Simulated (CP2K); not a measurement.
# CO2 (I-42d) in CP2K: reference runs, part 2 of 2

CP2K 2026.2. The steps go on from the part before.

## 3. Single point, PBEsol (atoms moved at random, drawn with an rms of 0.05 Å)

Contents of co2_scf.inp:

```
&GLOBAL
  PROJECT co2_scf
  RUN_TYPE ENERGY_FORCE
  PRINT_LEVEL LOW
&END GLOBAL
&FORCE_EVAL
  METHOD QS
  STRESS_TENSOR ANALYTICAL
  &DFT
    BASIS_SET_FILE_NAME BASIS_MOLOPT_UZH
    POTENTIAL_FILE_NAME POTENTIAL_UZH
    &MGRID
      CUTOFF 600
      REL_CUTOFF 60
      NGRIDS 5
    &END MGRID
    &QS
      METHOD GPW
      EPS_DEFAULT 1.0E-10
    &END QS
    &KPOINTS
      SCHEME MONKHORST-PACK 9 9 9
      GAMMA_CENTERED T
      SYMMETRY T
      SYMMETRY_BACKEND SPGLIB
    &END KPOINTS
    &SCF
      SCF_GUESS ATOMIC
      EPS_SCF 1.0E-6
      MAX_SCF 100
      ADDED_MOS 18
      CHOLESKY OFF
      EPS_EIGVAL 1.0E-7
      &DIAGONALIZATION ON
        ALGORITHM STANDARD
      &END DIAGONALIZATION
      &MIXING ON
        METHOD BROYDEN_MIXING
        ALPHA 0.4
        BETA 1.5
        NBUFFER 8
      &END MIXING
      &SMEAR ON
        METHOD FERMI_DIRAC
        ELECTRONIC_TEMPERATURE 580.23
      &END SMEAR
    &END SCF
    &XC
      &XC_FUNCTIONAL
        &GGA_X_PBE_SOL
        &END GGA_X_PBE_SOL
        &GGA_C_PBE_SOL
        &END GGA_C_PBE_SOL
      &END XC_FUNCTIONAL
    &END XC
    &PRINT
      &KPOINTS ON
      &END KPOINTS
      &MULLIKEN ON
      &END MULLIKEN
      &MO ON
        ENERGIES T
        OCCUPATION_NUMBERS T
        &EACH
          QS_SCF 0
        &END EACH
        ADD_LAST NUMERIC
      &END MO
      &LOWDIN ON
      &END LOWDIN
      &HIRSHFELD ON
        SHAPE_FUNCTION DENSITY
      &END HIRSHFELD
    &END PRINT
  &END DFT
  &SUBSYS
    &CELL
      ABC 4.1089705616 4.1089705617 4.1089705616
      ALPHA_BETA_GAMMA 122.5522146952 122.5522146945 85.6335049715
      PERIODIC XYZ
    &END CELL
    &COORD
      O   2.6250365229 2.7914021480 1.6396528021
      O   0.7130171722 0.3433466309 1.1723052274
      O   -1.6369730560 0.6818239249 2.5475744737
      O   2.6990015219 0.3148762718 0.2576280490
      C   0.0446878091 0.0133276843 0.0135110134
      C   2.0329117539 0.0358470869 1.3703178146
    &END COORD
    &KIND O
      BASIS_SET TZVP-MOLOPT-PBE-GTH-q6
      POTENTIAL GTH-PBE-q6
    &END KIND
    &KIND C
      BASIS_SET TZVP-MOLOPT-PBE-GTH-q4
      POTENTIAL GTH-PBE-q4
    &END KIND
    &PRINT
      &ATOMIC_COORDINATES ON
      &END ATOMIC_COORDINATES
      &CELL ON
      &END CELL
    &END PRINT
  &END SUBSYS
  &PRINT
    &FORCES ON
    &END FORCES
    &STRESS_TENSOR ON
    &END STRESS_TENSOR
  &END PRINT
&END FORCE_EVAL
```

Potentials or basis: POTENTIAL_UZH O GTH-PBE-q6, C GTH-PBE-q4; TZVP-MOLOPT-PBE-GTH basis.

On the command line:

```sh
$ OMP_NUM_THREADS=1 mpirun -n 3 cp2k.psmp -i co2_scf.inp -o co2_scf.out
```

co2_scf.out:

```text

 CP2K| version string:                                       CP2K version 2026.2
 CP2K| Input file name                                               co2_scf.inp

 GLOBAL| Force Environment number                                              1
 GLOBAL| Basis set file name                                    BASIS_MOLOPT_UZH
 GLOBAL| Potential file name                                       POTENTIAL_UZH
 GLOBAL| MM Potential file name                                     MM_POTENTIAL
 GLOBAL| Coordinate file name                                      __STD_INPUT__
 GLOBAL| Method name                                                        CP2K
 GLOBAL| Project name                                                    co2_scf
 GLOBAL| Run type                                                   ENERGY_FORCE
 GLOBAL| FFT library                                                       FFTW3
 GLOBAL| Diagonalization library                                       ScaLAPACK
 GLOBAL| Cholesky decomposition library                                ScaLAPACK
 GLOBAL| DGEMM library                                                      BLAS
 GLOBAL| Direct generalized diagonalization requested                          F
 GLOBAL| Matrix multiplication library                                 ScaLAPACK
 GLOBAL| Global print level                                                  LOW
 GLOBAL| Total number of message passing processes                             3
 GLOBAL| Number of threads for this process                                    1
 GLOBAL| CPU model name                                                  UNKNOWN

 CELL| Volume [angstrom^3]:                                            47.013840
 CELL| Vector a [angstrom]:       4.109     0.000     0.000   |a| =     4.108971
 CELL| Vector b [angstrom]:       0.313     4.097     0.000   |b| =     4.108971
 CELL| Vector c [angstrom]:      -2.211    -2.049     2.793   |c| =     4.108971
 CELL| Angle (b,c), alpha [degree]:                                   122.552215
 CELL| Angle (a,c), beta  [degree]:                                   122.552215
 CELL| Angle (a,b), gamma [degree]:                                    85.633505
 CELL| Numerically orthorhombic:                                              NO
 CELL| Periodicity                                                           XYZ

 CELL_REF| Volume [angstrom^3]:                                        47.013840
 CELL_REF| Vector a [angstrom     4.109     0.000     0.000   |a| =     4.108971
 CELL_REF| Vector b [angstrom     0.313     4.097     0.000   |b| =     4.108971
 CELL_REF| Vector c [angstrom    -2.211    -2.049     2.793   |c| =     4.108971
 CELL_REF| Angle (b,c), alpha [degree]:                               122.552215
 CELL_REF| Angle (a,c), beta  [degree]:                               122.552215
 CELL_REF| Angle (a,b), gamma [degree]:                                85.633505
 CELL_REF| Numerically orthorhombic:                                          NO
 CELL_REF| Periodicity                                                       XYZ
[... 10 lines left out ...]

  Total number of            - Atomic kinds:                                   2
                             - Atoms:                                          6
                             - Shell sets:                                     6
                             - Shells:                                        42
                             - Primitive Cartesian functions:                 30
                             - Cartesian basis functions:                    108
                             - Spherical basis functions:                    102

  Maximum angular momentum of- Orbital basis functions:                        2
                             - Local part of the GTH pseudopotential:          2
                             - Non-local part of the GTH pseudopotential:      0

 MODULE QUICKSTEP: ATOMIC COORDINATES IN ANGSTROM

   Atom Kind Element         X             Y             Z       Z(eff)     Mass
      1    1 O     8      2.625037      2.791402      1.639653   6.0000  15.9994
      2    1 O     8      0.713017      0.343347      1.172305   6.0000  15.9994
[... 117 lines left out ...]
  Core density on regular grids:               31.9999999989       -0.0000000011
  Total charge density on r-space grids:        0.0000000027
  Total charge density g-space grids:           0.0000000027

  Overlap energy of the core charge distribution:               0.00000003412338
  Self energy of the core charge distribution:               -192.83010379131844
  Core Hamiltonian energy:                                     55.72083721221999
  Hartree energy:                                              79.25760618330801
  Exchange-correlation energy:                                -17.33841385342795
  Electronic entropic energy:                                  -0.00000000000000
  Fermi energy:                                                 0.27626538582600

  Total energy:                                               -75.19007421509501
  Total energy (extrapolated to T->0):                        -75.19007421509501

 MO| EIGENVALUES AND OCCUPATION NUMBERS FOR K POINT 1
 MO|
 MO|  Index      Eigenvalue [a.u.]        Eigenvalue [eV]             Occupation
 MO|      1              -0.699106             -19.023643               2.000000
 MO|      2              -0.653350             -17.778556               2.000000
 MO|      3              -0.575611             -15.663178               2.000000
 MO|      4              -0.564438             -15.359143               2.000000
 MO|      5              -0.278033              -7.565664               2.000000
 MO|      6              -0.234946              -6.393194               2.000000
[... 559 lines left out ...]
 MO|     33               1.192950              32.461823               0.000000
 MO|     34               1.237041              33.661607               0.000000
 MO| Sum:                                                              32.000000
 MO| E(Fermi):            0.276265 a.u.          7.517563 eV
 MO| Band gap:            0.305638 a.u.          8.316838 eV

 [... the levels of further k-points ...]

 !-----------------------------------------------------------------------------!
                     Mulliken Population Analysis

 #  Atom  Element  Kind  Atomic population                           Net charge
       1     O        1          6.243986                             -0.243986
       2     O        1          6.161091                             -0.161091
       3     O        1          6.245624                             -0.245624
       4     O        1          6.247457                             -0.247457
       5     C        2          3.538795                              0.461205
       6     C        2          3.563046                              0.436954
 # Total charge                             32.000000                  0.000000

 !-----------------------------------------------------------------------------!

 !-----------------------------------------------------------------------------!
                           Hirshfeld Charges

  #Atom  Element  Kind  Ref Charge     Population                    Net charge
      1       O      1       6.000          6.135                        -0.135
      2       O      1       6.000          6.112                        -0.112
      3       O      1       6.000          6.131                        -0.131
      4       O      1       6.000          6.138                        -0.138
      5       C      2       4.000          3.729                         0.271
      6       C      2       4.000          3.755                         0.245

  Total Charge                                                           -0.000
 !-----------------------------------------------------------------------------!

 LOWDIN POPULATION ANALYSIS

 #  Atom  Element  Kind  Atomic population                           Net charge
       1     O        1          5.770410                              0.229590
       2     O        1          5.732282                              0.267718
       3     O        1          5.770774                              0.229226
       4     O        1          5.768039                              0.231961
       5     C        2          4.397612                             -0.397612
       6     C        2          4.560882                             -0.560882
 # Total charge                             32.000000                 -0.000000

 ENERGY| Total FORCE_EVAL ( QS ) energy [hartree]            -75.190074930461364

 FORCES| Atomic forces [hartree/bohr]
 FORCES|   Atom     x               y               z               |f|
 FORCES|      1 -9.26758020E-03 -4.08455161E-02  1.60125798E-02   4.48402379E-02
 FORCES|      2 -2.65845100E-02  8.61135958E-03  4.23673067E-03   2.82637855E-02
 FORCES|      3 -3.06906796E-03  3.07130261E-02  1.41317412E-02   3.39472423E-02
 FORCES|      4  4.71982891E-02  1.84723960E-02 -4.84105294E-02   7.00891380E-02
 FORCES|      5 -2.36384413E-02 -4.68499024E-03 -1.46612236E-02   2.82077386E-02
 FORCES|      6  1.53053715E-02 -1.18289762E-02  2.87788034E-02   3.46756197E-02
 FORCES| Sum    -5.59388296E-05  4.37299211E-04  8.81020925E-05
 FORCES| Total atomic force                                       4.49579505E-04

 STRESS| Analytical stress tensor [bar]
 STRESS|                        x                   y                   z
 STRESS|      x       -3.38529805959E+03  -3.27467775748E+03   1.67411422949E+02
 STRESS|      y       -3.27467775748E+03   7.98827133946E+03  -1.36381001949E+03
 STRESS|      z        1.67411422949E+02  -1.36381001949E+03   6.54605764251E+04
 STRESS| 1/3 Trace                                             2.33545165683E+04
 STRESS| Determinant                                          -2.46462879395E+12

 STRESS| Eigenvectors and eigenvalues of the analytical stress tensor [bar]
 STRESS|                        1                   2                   3
 STRESS| Eigenvalues  -4.26127803565E+03   8.83103263363E+03   6.54937951070E+04
 STRESS|      x           0.965995384140     -0.258534711061      0.003566650616
 STRESS|      y           0.258544816322      0.965703255909     -0.023912329028
 STRESS|      z           0.002737840963      0.024021338493      0.999707697041
```

What came out:

```
Free energy            : -2046.0260 eV
Pressure               : 2.3 GPa
Largest force          : 3.604 eV/Å
Band gap on the k mesh : 7.13 eV, indirect (least direct gap 7.41 eV)
Mulliken charges       : O -0.24, -0.16, -0.25; C +0.46, +0.44 e
Hirshfeld charges      : O -0.14, -0.11, -0.13; C +0.27, +0.24 e
```

Forces in eV/Å, atoms in the order of the input:
```
O   -0.477 -2.100  0.823
O   -1.367  0.443  0.218
O   -0.158  1.579  0.727
O    2.427  0.950 -2.489
C   -1.216 -0.241 -0.754
C    0.787 -0.608  1.480
```

Stress tensor (GPa, compression positive):
```
-0.34 -0.33  0.02
-0.33  0.80 -0.14
 0.02 -0.14  6.55
```

Caveat: Mulliken charges move with the basis; the potentials were made for another functional, which shifts forces and pressure; an odd mesh through Γ misses points on the zone boundary, where band edges often lie; the basis of atomic orbitals isn't converged, which shifts pressures, moduli and gaps.
